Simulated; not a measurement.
# LuH2 (fluorite): zero-pressure volume and bulk modulus with r²SCAN + rVV10

Aim: take the cell of LuH2 (fluorite) to zero pressure with r²SCAN + rVV10, then fit an equation of state.

Program: an electronic-structure code. Level of theory: DFT r²SCAN + rVV10, scalar-relativistic, plane waves, PAW. These are calculated values, not measurements.

### 1 The starting structure

The structure is cubic, space group Fm-3m (No. 225). The conventional cell has a = 5.033 Å, b = 5.033 Å, c = 5.033 Å, α = 90.00°, β = 90.00°, γ = 90.00°. Around Lu (site symmetry m-3m) lie 8 H at 2.18 Å. H (site symmetry -43m) has 4 Lu at 2.18 Å as nearest neighbours.

As a file:

```cif
data_structure
_symmetry_space_group_name_H-M 'Fm-3m'
_symmetry_Int_Tables_number 225
_cell_length_a 5.0330
_cell_length_b 5.0330
_cell_length_c 5.0330
_cell_angle_alpha 90.000
_cell_angle_beta 90.000
_cell_angle_gamma 90.000
_cell_volume 127.49
loop_
_atom_site_label
_atom_site_type_symbol
_atom_site_symmetry_multiplicity
_atom_site_Wyckoff_symbol
_atom_site_fract_x
_atom_site_fract_y
_atom_site_fract_z
_atom_site_occupancy
Lu1 Lu 4 a 0.00000 0.00000 0.00000 1
H1 H 8 c 0.25000 0.75000 0.75000 1
```

An earlier run on this cell at PBE gave -0.67 GPa at 10.624 Å³/atom (8×8×8 mesh), metallic.

### 2 At the given cell

input.yaml

```yaml
crystal:
  lattice:
    - [0.0, 2.5165015071, 2.5165015071]
    - [2.5165015071, 0.0, 2.5165015071]
    - [2.5165015071, 2.5165015071, 0.0]
  atoms:
    - { symbol: Lu, position: [0.0, 0.0, 0.0] }
    - { symbol: H, position: [0.25, 0.25, 0.25] }
    - { symbol: H, position: [0.75, 0.75, 0.75] }
basis:
  ecutwfc: 500
  ecutrho_ratio: 4
kpoints:
  mp_grid: { grid: [8, 8, 8] }
hamiltonian:
  xc: r2scan
  dispersion: rvv10
scf:
  occupations: { method: gaussian, width: 0.05 }
output:
  forces: true
  stress: true
  eigenvalues: true
```

Launch:

```bash
dft run input.yaml --threads 4 --pin off --max-ram 6144MiB --backend cpu --events-out ev --progress --plain --runs-dir out
```

Further steps of the session: A step to a new volume; A step to a new volume; Volume × 0.98 of the new zero; Volume × 1.02 of the new zero; Volume × 0.96 of the new zero; Volume × 1.04 of the new zero.

**Question.** What will these runs give? Wanted: V0; B0; gap on the mesh.

The runs gave:

| quantity | value |
| --- | --- |
| V0 | 10.275 Å³/atom |
| B0 | 99 GPa |
| gap on the mesh | none (metal) |
| time in all | 9.7 s |

What this shows: r²SCAN + rVV10 puts the minimum at 10.27 Å³/atom, -3.3 % from the cell given, which stood at -0.7 GPa under PBE, with a bulk modulus of 99 GPa. Against the measured lattice constant a of LuH2, 5.036 Å (powder; “Stabilization of High‐Pressure Phase of Face‐Centered Cubic Lutetium Trihydride at Ambient Conditions”, 2024, pmc:11304239), the calculated 4.977 Å is off by -1.2 %. 2 values of this kind are on record (5.033 to 5.036 Å); this one was drawn at random, those with a stated uncertainty first. The calculation is for 0 K without zero-point motion. Spin–orbit coupling is left out, though the cell holds Lu; it splits the 4f levels.

**Sources of the measured values.**

From “Stabilization of High‐Pressure Phase of Face‐Centered Cubic Lutetium Trihydride at Ambient Conditions”, 2024, pmc:11304239, for a powder of LuH2: lattice constant a 5.036 ± 0.001 Å.

Timing: 8 of the runs behind this (inputs of 3 atoms) took 0.98 to 1.5 s of wall time each (median 1.4 s), on 4 threads of Arm Neoverse V1. Among them: PBE single point, 0.98 s. The hosts were shared, and the program was a development build.
